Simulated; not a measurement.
Crystal: InTe.

```xyz
2
Lattice="0.0000 3.0800 3.0800 3.0800 0.0000 3.0800 3.0800 3.0800 0.0000" Properties=species:S:1:pos:R:3 pbc="T T T"
Te    3.0800    3.0800    3.0800
In    0.0000    0.0000    0.0000
```

```yaml
Program: an electronic-structure code
Task: relaxation of cell and atoms
Functional: BLYP
Potentials_or_basis: built-in PAW
Cutoff: "420 eV (not typed: the program's choice for these potentials)"
k_mesh: 8 × 8 × 8
Occupations: fermi-dirac, width 0.05 eV
Spin: no spin polarisation
```

At the start: volume 29.22 Å³/atom.

Question: How do energy, volume and symmetry change on relaxing?

Answer: It ends after 5 steps and the volume is 34.31 Å³/atom (+17.4 %); space group Fm-3m (No. 225, to 0.05 Å).

Step by step:
```csv
step,energy change (eV),largest force (eV/Å),volume (Å³)
1,0.0000,0.0000,58.44
2,-0.1853,0.0000,67.41
3,-0.1871,0.0000,68.29
4,-0.1872,0.0000,68.63
5,-0.1885,0.0000,68.63
```

Final structure:
```
Te In
1.0
     0.00000    3.24956    3.24956
     3.24956    0.00000    3.24956
     3.24956    3.24956    0.00000
Te In
1 1
Direct
  0.50000 0.50000 0.50000
  0.00000 0.00000 0.00000
```

Caveat: the volume moved by over 15 %; the plane-wave basis is chosen anew once the cell has moved, so the energies of steps on either side of that aren't comparable; the volume moved by +17 % from the deposited cell, more than functionals usually miss; the PAW data sets come from PBE, with cores solved anew for the run's functional, which leaves a small shift of forces and pressure.

Timing: the BLYP cell relaxation behind this (2 atoms in its input) needed 2.6 s of wall time on 2 threads of Intel Xeon 6975P-C (Granite Rapids), with a peak memory of 0.44 GiB. Launch command: `dft run input.yaml --threads 2 --pin off --max-ram 5632MiB --backend cpu --events-out ev --progress --plain --runs-dir out`. The host was shared, so the time is rough. The program was a development build.
